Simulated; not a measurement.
TbY7O8F8 with basis.ecutwfc changed

Computed with a plane-wave PAW code (scalar-relativistic, PAW set soft_2): PBEsol+U (Tb 5 eV), collinear spin, 420 eV cutoff, k-mesh 2×2×2. These are the settings of the reference run.

Cell:

```
cell
1.0
     3.7742   -6.5371    0.0000
    -3.7742   -6.5371    0.0000
     0.0000   -4.3581   -6.2730
Tb Y O F
1 7 8 8
Direct
  0.2386 0.2385 0.7843
  0.7435 0.2393 0.7737
  0.2394 0.7434 0.7737
  0.7435 0.7434 0.7737
  0.7592 0.7592 0.2224
  0.2589 0.7548 0.2275
  0.7547 0.2590 0.2275
  0.2589 0.2590 0.2275
  0.1233 0.1235 0.1299
  0.6201 0.1292 0.1307
  0.1293 0.6202 0.1305
  0.6200 0.6202 0.1305
  0.8778 0.8778 0.8665
  0.3723 0.8946 0.8609
  0.8945 0.3721 0.8612
  0.3722 0.3721 0.8612
  0.6257 0.6255 0.6231
  0.1287 0.6325 0.6101
  0.6326 0.1287 0.6100
  0.1287 0.1287 0.6100
  0.3658 0.3659 0.4025
  0.8696 0.3732 0.3876
  0.3731 0.8696 0.3877
  0.8696 0.8696 0.3877
```

The cell has the charge +1 over a uniform background. The reference run of this cell is solved again as a single point with these keys changed:

| key | reference run | changed run |
| --- | --- | --- |
| basis.ecutwfc | 420 | 22.0 Ry |

Question: How does the changed run end?

Answer: 

| quantity | reference run | changed run |
| --- | --- | --- |
| energy, changed less reference (meV an atom) | 0 | 389.0 |
| gap on the mesh (eV) | 0.81 | 0.27 |
| moment of the cell (μB) | 7.00 | 7.00 |

The energy moves by 389 meV an atom (9.34 eV for the cell). It took 61 iterations.

Caveats: the reference run: bands were filled unevenly over the k points at some point of the run; the reference run: open f or d shells may hold a state above the lowest; the reference run: state may not be the lowest; a known weakness of the program can leave open 4f or 5f shells on a higher state; a single point, atoms not relaxed again; semilocal functionals make gaps too small and can close them; the changed cutoff lies under the advised one, so the shift is an error of the basis.

Cost: 6 timed runs behind this took 1.6 s to 4.1 min of wall time each (median 17 s), on 8 threads of Arm Neoverse V2. For example: PBEsol single point (24 atoms), 1.6 s; PBEsol cell relaxation (6 atoms), 17 s; PBEsol phonon run, 53 s; PBEsol+U relaxation (24 atoms), 4.1 min. Launch command: `dft run input.yaml --threads 8 --pin off --max-ram 16384MiB --backend cpu --events-out ev --progress --plain --runs-dir out`. The times give a sense of scale, and aren't a controlled comparison. The hosts were shared with other jobs. The program was a development build.
